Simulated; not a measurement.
Input of a run:

Contents of input.yaml:

```yaml
crystal:
  lattice: { a: 3.536, b: 3.536, c: 6.004, alpha: 90.0, beta: 90.0, gamma: 119.9999999999 }
  atoms:
    - { symbol: Se, position: [0.671339, 0.339262, 0.745828] }
    - { symbol: Se, position: [0.333754, 0.663584, 0.257799] }
    - { symbol: Ti, position: [0.006876, 0.004867, 1.6e-05] }
kpoints:
  mp_grid: { grid: [9, 9, 5] }
  band_path:
    path:
      - [0.0, 0.0, 0.0]
      - [0.5, 0.0, 0.0]
      - [0.3333333333, 0.3333333333, 0.0]
      - [0.0, 0.0, 0.0]
      - [0.0, 0.0, 0.5]
      - [0.5, 0.0, 0.5]
      - [0.3333333333, 0.3333333333, 0.5]
      - [0.0, 0.0, 0.5]
    npoints: 12
scf:
  occupations: { method: cold, width: 0.01 }
  lower_state_search: "off"
hamiltonian:
  xc: blyp
  dispersion: d4
  pseudopotentials: { kind: all_electron, datasets: crystal }
output:
  forces: true
  stress: true
  eigenvalues: true
  elf: true
  volumetric_format: npy
```

Potentials or basis: all-electron PAW datasets made for the crystal.

Launch:

```console
$ dft run input.yaml --threads 2 --pin off --max-ram 6144MiB --backend cpu --events-out ev --progress --plain --runs-dir out
```

Q: Estimate the pressure.

A: 0.9 GPa.

Q: Predict the largest force.

A: 0.196 eV/Å.

Q: What does it give for the band gap along the path?

A: None (metal or under the smearing width).

Stress tensor (GPa, compression positive):
```
 1.01  0.01 -0.03
 0.01  1.30  0.54
-0.03  0.54  0.37
```

Caveat: pairwise dispersion overbinds metals, which lowers pressure and volume.

The BLYP+D4 band structure behind this (3 atoms in its input) took 45 s of wall time on 2 threads of Arm Neoverse V1, with a peak memory of 1.1 GiB. The host was shared, so the time is rough. The program was a development build.
